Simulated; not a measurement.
Cs₂O: parities and Z2 indices — the program, plane waves and PAW

Space group R-3m (No. 166), 3 atoms in the cell of the first input below: a = 7.097 Å, b = 7.097 Å, c = 7.097 Å, α = 33.94°, β = 33.94°, γ = 33.94°.

The structure is a measured one, not always of the ambient phase, with its volume kept and shape and atoms relaxed (pressure -0.1 GPa with this functional, without spin–orbit coupling). Functional: PBEsol.

Input:

```yaml
crystal:
  lattice:
    - [2.0711872842, 1.1958005361, 6.6820179359]
    - [-2.0711872842, 1.1958005361, 6.6820179359]
    - [0.0, -2.3916010722, 6.6820179359]
  atoms:
    - { symbol: Cs, position: [0.2589267326, 0.2589267326, 0.2589267326] }
    - { symbol: Cs, position: [0.7410732674, 0.7410732674, 0.7410732674] }
    - { symbol: O, position: [0.0, 0.0, 0.0] }
basis:
  ecutwfc: 420
  ecutrho_ratio: 4
kpoints:
  mp_grid: { grid: [6, 6, 6] }
hamiltonian:
  xc: pbesol
scf:
  occupations: { method: gaussian, width: 0.05 }
output:
  forces: true
  stress: true
  eigenvalues: true
  populations: true
  topological_invariants: true
magnetization:
  noncollinear: true
  spin_orbit: true
```

```bash
dft run input.yaml --threads 4 --pin off --max-ram 9216MiB --backend cpu --events-out ev --progress --plain --runs-dir out
```

Time: 49 s on 4 threads of Arm Neoverse V1, on a shared host, peak memory 0.93 GiB.

Without spin–orbit coupling the gap on a 10×10×10 mesh is 1.01 eV. With it, in a separate run (self-consistent on 8×8×8, bands on 12×12×12), a gap of 1.00 eV parts the filled from the empty bands (a gap on a mesh is an upper bound, as the edges may lie between its points, so gaps on unlike meshes don't measure the coupling's effect alone). The indices are those of the lowest 24 bands, and their direct separation from the next band is open.

Odd-parity bands among them at the eight time-reversal-invariant momenta (inversion centre at 0.000 0.000 0.000):

| k | odd bands |
| --- | --- |
| 0.0 0.0 0.0 | 14 |
| 0.0 0.0 0.5 | 14 |
| 0.0 0.5 0.0 | 14 |
| 0.0 0.5 0.5 | 14 |
| 0.5 0.0 0.0 | 14 |
| 0.5 0.0 0.5 | 14 |
| 0.5 0.5 0.0 | 14 |
| 0.5 0.5 0.5 | 14 |

Problem. What are the Z2 indices by the rule of Fu and Kane?

Solution. Each Kramers pair counts once, so δ = (−1)^(odd bands / 2): −, −, −, −, −, −, −, −. The product of all eight gives ν0, the products over the planes k_i = 1/2 the weak indices: (0;000). The Wilson-loop planes give (0;000).

Problem. The cell is scaled in volume by 0.96 and 1.05 with the atoms carried along. Do the indices change?

Solution. No.

| volume ratio | pressure with spin–orbit coupling (GPa) | smallest direct separation sampled (eV) | at k | separation | Z2 |
| --- | --- | --- | --- | --- | --- |
| 0.96 | 1.0 | 1.830 | 0.00 0.00 0.00 | open | (0;000) |
| 1.00 | -0.1 | 1.614 | 0.00 0.00 0.00 | open | (0;000) |
| 1.05 | -1.1 | 1.375 | 0.00 0.00 0.00 | open | (0;000) |

Caveats: Kohn–Sham gaps are too small; Z2 indices don't see topology that rests on crystal symmetry, and an even number of inversions cancels; atoms feel forces of up to 0.19 eV/Å at volume ratio 0.96; atoms feel forces of up to 0.22 eV/Å at volume ratio 1.05.

Cs₂O is a trivial insulator in the Z2 sense at all three volumes, and the parities show why. Inversion swaps the two Cs atoms, so their filled 5s and 5p shells give equally many even and odd combinations at every invariant momentum. Oxygen sits on the inversion centre and adds an even 2s and an odd 2p shell. This closed-shell ionic picture, Cs⁺ and O²⁻, accounts for all 14 odd bands at each momentum, with no sign of a band inversion.

The smallest direct separation lies at the zone centre and well above the gap of 1.00 eV, which points to an indirect gap. It falls steadily on expansion, from 1.830 to 1.375 eV, probably because the weaker Madelung potential brings the O 2p states and the empty, largely Cs-derived states closer together. Expansion thus moves the crystal towards an inversion at the zone centre but leaves it far from one in the range computed. How the indirect gap itself responds to volume can't be read from these direct separations.
